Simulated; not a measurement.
Input and command of a calculation (plane waves; scalar-relativistic PAW potentials unless the input names others):

```yaml
crystal:
  lattice:
    - [0.0, 3.010958244, 3.010958244]
    - [3.010958244, 0.0, 3.010958244]
    - [3.010958244, 3.010958244, 0.0]
  atom:
    - { symbol: Ag, position: [0.5, 0.5, 0.5] }
    - { symbol: Br, position: [0.0, 0.0, 0.0] }
basis:
  ecutwfc: 420
kpoints:
  mp_grid: { grid: [10, 10, 10] }
hamiltonian:
  xc: pbesol
scf:
  occupations: { method: gaussian, width: 0.05 }
  max_iter: 50
output:
  forces: true
  eigenvalues: true
  stress: true
```

```bash
dft run input.yaml --threads 1 --pin off --max-ram 1331MiB --backend cpu --events-out ev --progress --plain --runs-dir out
```

Question: What will the program do with this input?

Answer: The program refuses it, because of a misspelt key (the key crystal.atoms typed as atom). With the key spelt rightly it is accepted.

Abridged log:
```
Error: YAML parse error: error: line 6 column 3: unknown field `atom`, expected one of checkpoint, saddle_side, structure_sha256, lattice, periodic, space_group, setting, atoms, reduce_to_primitive, conventional_axes, supercell, defects, symmetry, host
 --> <input>:6:3
  |
4 |     - [3.010958244, 0.0, 3.010958244]
5 |     - [3.010958244, 3.010958244, 0.0]
6 |   atom:
  |   ^ unknown field `atom`, expected one of checkpoint, saddle_side, structure_sha256, lattice, periodic, space_group, setting, atoms, reduce_to_primitive, conventional_axes, supercell, defects, symmetry, host
7 |     - { symbol: Ag, position: [0.5, 0.5, 0.5] }
8 |     - { symbol: Br, position: [0.0, 0.0, 0.0] }
  |
```